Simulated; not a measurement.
**Ca₂TiAlSi₂O₉F, one structure, two calculations**

Cell: a computed structure from the Materials Project (it need not be an observed phase).

Space group P-1 (No. 2); a = 5.4450, b = 7.0913, c = 10.4186 Å, α = 106.50°, β = 94.11°, γ = 104.58°.

```
site  Wyckoff  site symmetry       x       y       z
 Ca1       2i              1  0.9977  0.5837  0.8351
 Ca2       2i              1  0.5038  0.0842  0.3323
 Ti5       1b             -1  0.0000  0.0000  0.5000
 Ti6       1g             -1  0.0000  0.5000  0.5000
 Al7       1e             -1  0.5000  0.5000  0.0000
 Al8       1d             -1  0.5000  0.0000  0.0000
 Si9       2i              1  0.0273  0.0933  0.8477
Si10       2i              1  0.5235  0.5903  0.3353
 O13       2i              1  0.2511  0.0214  0.1171
 O14       2i              1  0.1456  0.3350  0.9476
 O15       2i              1  0.7458  0.5368  0.6278
 O16       2i              1  0.4409  0.5913  0.1807
 O17       2i              1  0.2391  0.9617  0.8518
 O18       2i              1  0.6278  0.8264  0.4410
 O21       2i              1  0.8928  0.2158  0.4667
 O22       2i              1  0.9444  0.0954  0.6922
 O23       2i              1  0.7333  0.4588  0.3396
   F       2i              1  0.3997  0.7151  0.9642
```

One atom of each set is listed.

First run. The numbers come from a DFT calculation (PBE, plane waves and PAW, scalar-relativistic, 420 eV cutoff, Γ-centred 4×3×2 k-points, Fermi–Dirac smearing 0.02 eV).

```json
{"site": "Ca1", "V_zz (10²¹ V/m²)": "4.83", "η": "0.12"}
{"site": "Ca2", "V_zz (10²¹ V/m²)": "5.17", "η": "0.64"}
{"site": "Ti5", "V_zz (10²¹ V/m²)": "-8.30", "η": "0.42"}
{"site": "Ti6", "V_zz (10²¹ V/m²)": "-9.14", "η": "0.28"}
{"site": "Al7", "V_zz (10²¹ V/m²)": "2.43", "η": "0.46"}
{"site": "Al8", "V_zz (10²¹ V/m²)": "2.58", "η": "0.46"}
{"site": "Si9", "V_zz (10²¹ V/m²)": "-0.94", "η": "0.69"}
{"site": "Si10", "V_zz (10²¹ V/m²)": "-0.64", "η": "0.96"}
{"site": "O13", "V_zz (10²¹ V/m²)": "7.10", "η": "0.23"}
{"site": "O15", "V_zz (10²¹ V/m²)": "5.20", "η": "0.29"}
{"site": "O16", "V_zz (10²¹ V/m²)": "6.70", "η": "0.22"}
{"site": "O21", "V_zz (10²¹ V/m²)": "-0.78", "η": "0.28"}
{"site": "O22", "V_zz (10²¹ V/m²)": "5.53", "η": "0.23"}
{"site": "F", "V_zz (10²¹ V/m²)": "9.14", "η": "0.60"}
```

Second run. The same atoms and settings, except that the functional is r2SCAN and the cutoff is 500 eV.

(1) Given the first result, estimate the second.

Results:

(1) 

| site | V_zz | η | change of V_zz |
| --- | --- | --- | --- |
| Ca1 | 5.00 | 0.11 | +0.17 |
| Ca2 | 5.37 | 0.63 | +0.20 |
| Ti5 | -8.27 | 0.41 | +0.03 |
| Ti6 | -9.12 | 0.28 | +0.02 |
| Al7 | 2.39 | 0.46 | -0.04 |
| Al8 | 2.54 | 0.46 | -0.04 |
| Si9 | -0.96 | 0.71 | -0.02 |
| Si10 | -0.65 | 0.93 | -0.01 |
| O13 | 7.05 | 0.25 | -0.05 |
| O15 | 5.23 | 0.25 | +0.03 |
| O16 | 6.65 | 0.23 | -0.05 |
| O21 | -0.90 | 0.54 | -0.12 |
| O22 | 5.57 | 0.19 | +0.04 |
| F | 9.11 | 0.58 | -0.03 |

The largest change of V_zz is on Ca2, from 5.17 to 5.37. In per cent, |V_zz| changes by +3 to +4 on Ca, 0 on Ti, -2 on Al, +1 to +2 on Si, -1 to +15 on O, 0 on F (all sites that start above 0.5). Where |V_zz| stays above 0.1, η moves most on O21, from 0.28 to 0.54. The table leaves out 4 of the 18 sites, with |V_zz| up to 6.41; their tensors move by 0.13 at most along any direction. The statements above cover all sites.

For the second run: At this cell the r2SCAN pressure is -6 GPa, so with r2SCAN the cell would shrink if it were relaxed. The entry's cell may itself be off. The largest force is 0.4 eV/Å, so the atoms aren't at the calculated equilibrium and relaxing them would move these values. With these PAW files V_zz is typically within 2 to 3 % of all-electron values, but misses above 10 % occur on Al.

Cost: of two timed runs behind this (inputs of 32 atoms), the shorter needed 79 s of wall time and the longer 2.5 min, on one thread of Intel Xeon Platinum 8259CL (Skylake/Cascade Lake). Launch command: `dft run input.yaml --threads 1 --pin off --max-ram 2560MiB --backend cpu --events-out ev --progress --plain --runs-dir out`. The hosts were shared, so the times are rough. The program was a development build.
